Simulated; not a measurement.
Computed with an electronic-structure code, DFT PBE, scalar-relativistic, plane waves, PAW. Settings: cutoff 420 eV, Γ-centred meshes spaced at most about 0.3 Å⁻¹, and about 0.25 Å⁻¹ or finer for metals (2π included), Gaussian smearing. No spin polarisation in the final relaxations.

These are static total energies at zero pressure. Lower structures may exist.

Question: Order these relaxed structures of Ti6O by energy, lowest first, with the energy over the lowest of them.
A.

```xyz
7
Lattice="0.0000 4.0159 4.0159 4.0159 0.0000 4.0159 4.0159 4.0159 0.0000" Properties=species:S:1:pos:R:3 pbc="T T T"
Ti    2.0716    4.0159    4.0159
Ti    5.9602    4.0159    4.0159
Ti    4.0159    2.0716    4.0159
Ti    4.0159    5.9602    4.0159
Ti    4.0159    4.0159    2.0716
Ti    4.0159    4.0159    5.9602
O     0.0000    0.0000    0.0000
```

B.

```xyz
7
Lattice="-3.0243 3.0243 3.0243 3.0243 -3.0243 3.0243 3.0243 3.0243 -3.0243" Properties=species:S:1:pos:R:3 pbc="T T T"
Ti    2.0216    0.0000    0.0000
Ti    4.0270    0.0000    0.0000
Ti    0.0000    2.0216    0.0000
Ti    0.0000    4.0270    0.0000
Ti    0.0000    0.0000    2.0216
Ti    0.0000    0.0000    4.0270
O     0.0000    0.0000    0.0000
```

C.

```xyz
7
Lattice="5.1143 0.0000 0.0000 -2.5572 4.4291 0.0000 0.0000 0.0000 4.7492" Properties=species:S:1:pos:R:3 pbc="T T T"
Ti    1.6939    0.0000    1.2357
Ti   -0.8469    1.4669    1.2357
Ti    1.7102    2.9622    1.2357
Ti   -1.7102    2.9622    3.5135
Ti    3.4205    0.0000    3.5135
Ti    0.8469    1.4669    3.5135
O     0.0000    0.0000    0.0000
```

Answer: C (0 meV/atom), B (721 meV/atom), A (820 meV/atom). Forms: C P-31m; B Im-3m; A Fm-3m. Counting Ti atoms around O (those within 1.25 times the shortest such distance or 1.15 times the sum of covalent radii, 1.27 where that leaves under three): C has O 6; B has O 6; A has O 6.

The P-31m cell at 15.4 Å³/atom was relaxed from a cell as deposited in COD. Cells relaxed within their symmetry can be saddle points. Some types were kept out of the candidates beforehand, so the set may lack a known form.

Timing: 3 of the runs behind this (PBE cell relaxation; inputs of 7 atoms) took 13 to 49 s of wall time each, on one thread of AMD EPYC 9R45 (Zen 5). Launch command: `dft run input.yaml --threads 1 --pin off --max-ram 2560MiB --backend cpu --events-out ev --progress --plain --runs-dir out`. The hosts were shared with other jobs. The program was a development build.
